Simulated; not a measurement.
**LaMg3 in the BiF3-type structure**

**What was measured.** “Magnetic properties of the heavy fermion antiferromagnet CeMg3”, 2010, arxiv:1011.5414 reports, for a bulk crystal of LaMg3: lattice constant a 7.468 Å.

The computed numbers are results of PBE, scalar-relativistic (no spin polarisation) in a plane-wave PAW code at 420 eV, 8×8×8 k-mesh, Gaussian smearing of 0.05 eV. The datasets are the program's generated set soft_2.

```
La Mg
1.0
     0.00000    3.75393    3.75393
     3.75393    0.00000    3.75393
     3.75393    3.75393    0.00000
La Mg
1 3
Direct
  0.00000 0.00000 0.00000
  0.50000 0.50000 0.50000
  0.25000 0.25000 0.25000
  0.75000 0.75000 0.75000
```

The compound is reported in the structure type of the start.

The cell above was scaled in volume, its shape and atoms being fixed by the lattice's symmetry. Energies are counted from the cell above.

Cell and atoms are those of this level's equilibrium.

| V (Å³/atom) | ΔE (meV/atom) | P from the stress (GPa) |
| --- | --- | --- |
| 24.995 | 10.42 | 2.35 |
| 25.392 | 5.44 | 1.65 |
| 25.921 | 1.37 | 0.80 |
| 26.450 | 0.00 | 0.02 |
| 26.979 | 1.10 | -0.69 |
| 27.508 | 4.45 | -1.33 |
| 28.302 | 13.24 | -2.19 |
| 29.095 | 26.01 | -2.93 |

**Question.** Do the energies and the pressures agree? Compare −ΔE/ΔV between neighbouring points (1 meV/Å³ = 0.1602 GPa) with the mean of their pressures.

**Answer.** 
```
interval (Å³/atom)  −ΔE/ΔV (GPa)  mean P (GPa)
    25.00 to 25.39           2.0           2.0
    25.39 to 25.92           1.2           1.2
    25.92 to 26.45           0.4           0.4
    26.45 to 26.98          -0.3          -0.3
    26.98 to 27.51          -1.0          -1.0
    27.51 to 28.30          -1.8          -1.8
    28.30 to 29.10          -2.6          -2.6
```
They differ by 0.02 GPa at most.

**Question.** What do the two routes give for V0, B0 and B0′?

**Answer.** A third-order Birch–Murnaghan fit of the energies: V0 = 26.47 Å³/atom, B0 = 37 GPa, B0′ = 3.7. A polynomial of P in ln V, with B = −dP/d ln V at P = 0: V0 = 26.47 Å³/atom, B0 = 37 GPa, B0′ = 3.7.

B0·V0 = 37.2 GPa × 26.47 Å³ = 6.14 eV/atom sets the scale: near the minimum ΔE ≈ ½ B0 V0 x², with x = V/V0 − 1, and a pressure of 0.4 GPa squeezes the volume by about 1 %. At the ends of the curve: x = −5.6 % predicts 9.5 meV/atom and the run gives 10.4; x = +9.9 % predicts 30.2 meV/atom and the run gives 26.0. Compression costs more and expansion less than the parabola says, since the crystal stiffens as it shrinks; B0′ measures that.

**Against experiment.** Against the measured lattice constant a of LaMg3, 7.468 Å (“Magnetic properties of the heavy fermion antiferromagnet CeMg3”, 2010, arxiv:1011.5414), the calculated 7.508 Å is off by +0.5 %. The calculation is for a static lattice, without zero-point motion or thermal expansion.

For elements this heavy, spin–orbit coupling would shift levels and gaps; it isn't included here.

The energies and stresses describe the same equation of state, so the softness of LaMg3, with a bulk modulus of 37 GPa, is not an artefact of either route. A low modulus is expected for a metal of large atoms with few valence electrons per volume. Cohesion comes mainly from delocalised Mg s–p and La s–d states, without the dense, strongly directional bonding that makes many transition-metal compounds stiff. On compression, the electrons' kinetic energy and the overlap repulsion between cores rise faster than the attractive terms, while on expansion the cohesive forces weaken, hence the asymmetric curve.

The lattice constant lies slightly above experiment, a common PBE error. Zero-point and thermal expansion would normally enlarge the calculated cell further, so the close agreement probably flatters the functional a little. The match supports the equilibrium volume, but it is no independent test of the computed stiffness. Uniform scaling also leaves the resistance to shear and the stability against other La–Mg phases undetermined.

Time and hardware: 8 of the runs behind this (PBE single point; inputs of 4 atoms) needed 2.7 to 37 s of wall time each (median 3.3 s), on 2 threads of Intel Xeon Platinum 8259CL (Skylake/Cascade Lake). Launch command: `dft run input.yaml --threads 2 --pin off --max-ram 2662MiB --backend cpu --events-out ev --progress --plain --runs-dir out`. The hosts were shared with other jobs. The program was a development build.
